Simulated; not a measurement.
# Al3Cu2: tests of the settings

The task here is to estimate one member of a computed series from the others.

Computed with an electronic-structure code (DFT PBEsol, scalar-relativistic, plane waves, PAW for the base; runs at other levels say so in their headings and inputs, unless a step's input says otherwise).

## The system as given

It takes space group P-3m1 (No. 164, trigonal). The conventional cell has a = 4.092 Å, b = 4.092 Å, c = 4.993 Å, α = 90.00°, β = 90.00°, γ = 120.00°. Al (site symmetry -3m) has 6 Cu at 2.49 Å as nearest neighbours. Around Al (site symmetry 3m) lie 5 Cu at 2.44 to 2.55 Å and 3 Al at 2.80 Å. Cu (site symmetry 3m) has 8 Al at 2.44 to 2.55 Å as nearest neighbours.

Coordinates:

```
Al Cu
1.0
     4.09195    0.00000    0.00000
    -2.04598    3.54373    0.00000
     0.00000    0.00000    4.99278
Al Cu
3 2
Direct
  0.00000 0.00000 0.00000
  0.33333 0.66667 0.34993
  0.66667 0.33333 0.65007
  0.33333 0.66667 0.83951
  0.66667 0.33333 0.16049
```

Source of the structure: the Materials Project (structure only). It is taken as it stands there.

The first run:

Input file input.yaml:

```yaml
crystal:
  lattice:
    - [4.0919516368, 0.0, 0.0]
    - [-2.0459758184, 3.5437340685, 0.0]
    - [0.0, 0.0, 4.9927787]
  atoms:
    - { symbol: Al, position: [0.0, 0.0, 0.0] }
    - { symbol: Al, position: [0.33333333, 0.66666667, 0.34992535] }
    - { symbol: Al, position: [0.66666667, 0.33333333, 0.65007465] }
    - { symbol: Cu, position: [0.33333333, 0.66666667, 0.83951213] }
    - { symbol: Cu, position: [0.66666667, 0.33333333, 0.16048787] }
basis:
  ecutwfc: 420
kpoints:
  mp_grid: { grid: [6, 6, 4] }
hamiltonian:
  xc: pbesol
scf:
  occupations: { method: gaussian, width: 0.1 }
output:
  forces: true
  stress: true
  eigenvalues: true
```

The run is started by

```bash
$ dft run input.yaml --threads 1 --pin off --max-ram 2560MiB --backend cpu --events-out ev --progress --plain --runs-dir out
```

Steps of the session up to this table: A first look at the start; Base run on a denser mesh; Relaxation, functional: LDA; Relaxing with functional PBEsol; Relaxation, functional: PBE; Relaxation, functional: r2SCAN.

One of the session's tables, all rows but one given; the rest of the session is left out.

| functional | a (Å) | c (Å) | volume (Å³/atom) |
| --- | --- | --- | --- |
| LDA | 4.055 | 4.933 | 14.05 |
| PBEsol | 4.099 | 4.982 | 14.50 |
| PBE | ? | ? | ? |
| r2SCAN | 4.102 | 4.990 | 14.54 |

Q: Estimate the row for PBE from the others.

The run gave: a (Å): 4.143; c (Å): 5.040; volume (Å³/atom): 14.98. In the column «a (Å)» it is the highest.

Wall time of the runs with 5 atoms in the input, where recorded: PBEsol single point (2 runs), 5.3 to 18 s each; PBEsol cell relaxation, 66 s; PBE cell relaxation, 66 s; LDA cell relaxation, 75 s; r2SCAN cell relaxation, 1.9 min. They ran on one thread of Intel Xeon at 2.7 GHz. This isn't a like-for-like benchmark. The hosts were shared with other jobs. The program was a development build.
